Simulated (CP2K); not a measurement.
## CdI2: equation of state with PBE

CdI2:

```
I Cd
1.0
     4.24400    0.00000    0.00000
    -2.12200    3.67541    0.00000
     0.00000    0.00000    6.85900
I Cd
2 1
Direct
  0.66667 0.33333 0.75080
  0.33333 0.66667 0.24920
  0.00000 0.00000 0.00000
```

```yaml
Program: CP2K 2026.2
Task: equation of state
Functional: PBE
Potentials_or_basis: POTENTIAL_UZH I GTH-PBE-q7, Cd GTH-PBE-q12; TZVP-MOLOPT-PBE-GTH basis
Density_cutoff: 6123 eV
k_mesh: 7 × 7 × 4
Occupations: fermi-dirac, width 0.05 eV
Spin: no spin polarisation
```

```
Equilibrium volume                        : 38.08 Å³/atom (rough: see the caveat)
Bulk modulus at fixed shape and positions : 29 GPa (rough)
```

Energy against volume, from the lowest point:
| volume (Å³/atom) | energy (meV/atom) |
| --- | --- |
| 33.523 | 63.78 |
| 34.237 | 43.48 |
| 34.950 | 27.64 |
| 35.663 | 15.75 |
| 36.377 | 7.44 |
| 37.090 | 2.30 |
| 37.803 | 0.00 |

All runs of the series together: 92 s on 1 thread of AMD EPYC 9R45 96-Core Processor (Zen 5), on a shared host.

Caveat: the minimum lies near or beyond the end of the volumes run; the cell was scaled at fixed shape and fractional positions, which overstates the stiffness of a crystal with free parameters, most of all of layers and chains; this functional lacks dispersion, which binds the layers, so the pressure and a relaxed spacing across them are unreliable; the basis of atomic orbitals isn't converged, which shifts pressures, moduli and gaps. Spin-orbit coupling is left out, which matters for the levels of I.
